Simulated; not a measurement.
Here is a calculation.

input.yaml

```yaml
crystal:
  lattice:
    - [2.9864759274, 0.0, 0.0]
    - [-1.4932379637, 2.5863640209, 0.0]
    - [0.0, 0.0, 4.554018]
  atoms:
    - { symbol: Au, position: [0.3333333333, 0.6666666667, 0.5] }
    - { symbol: Ti, position: [0.0, 0.0, 0.0] }
hamiltonian:
  xc: r2scan
  pseudopotentials: { kind: paw }
kpoints:
  mp_grid: { grid: [10, 10, 6] }
scf:
  occupations: { method: fermi_dirac, width: 0.05 }
output:
  forces: true
  stress: true
  eigenvalues: true
relax:
  f_tol: 0.01
  max_steps: 40
  cell: { stress_tol: 0.05 }
```

Potentials or basis: built-in PAW.

Launch:

```sh
$ dft run input.yaml --threads 2 --pin off --max-ram 5632MiB --backend cpu --events-out ev --progress --plain --runs-dir out
```

Predict the space group after relaxing (to 0.05 Å).

P-6m2 (No. 187).

Predict the relaxed cell.

a = 3.027 Å, b = 3.027 Å, c = 4.373 Å, α = 90.00°, β = 90.00°, γ = 120.00°.

What does it give for the relaxed volume?

17.35 Å³/atom.

Step by step:
```csv
step,energy change (eV),largest force (eV/Å),volume (Å³)
1,0.0000,0.0000,35.18
2,-0.0129,0.0000,34.38
3,-0.0142,0.0000,34.31
4,-0.0160,0.0000,34.33
5,-0.0173,0.0000,34.48
6,-0.0177,0.0000,34.69
7,-0.0177,0.0000,34.70
8,-0.0175,0.0000,34.70
```

Caveat: the plane-wave basis is chosen anew once the cell has moved, so the energies of steps on either side of that aren't comparable; the PAW data sets come from PBE, with cores solved anew for the run's functional, which leaves a small shift of forces and pressure. The run has no spin-orbit coupling, so splittings on Au are missing.

Time and hardware: the r2SCAN cell relaxation behind this (2 atoms in its input) took 45 s (wall time) on 2 threads of Arm Neoverse V1, with a peak memory of 0.46 GiB. The host was shared, and the program was a development build.
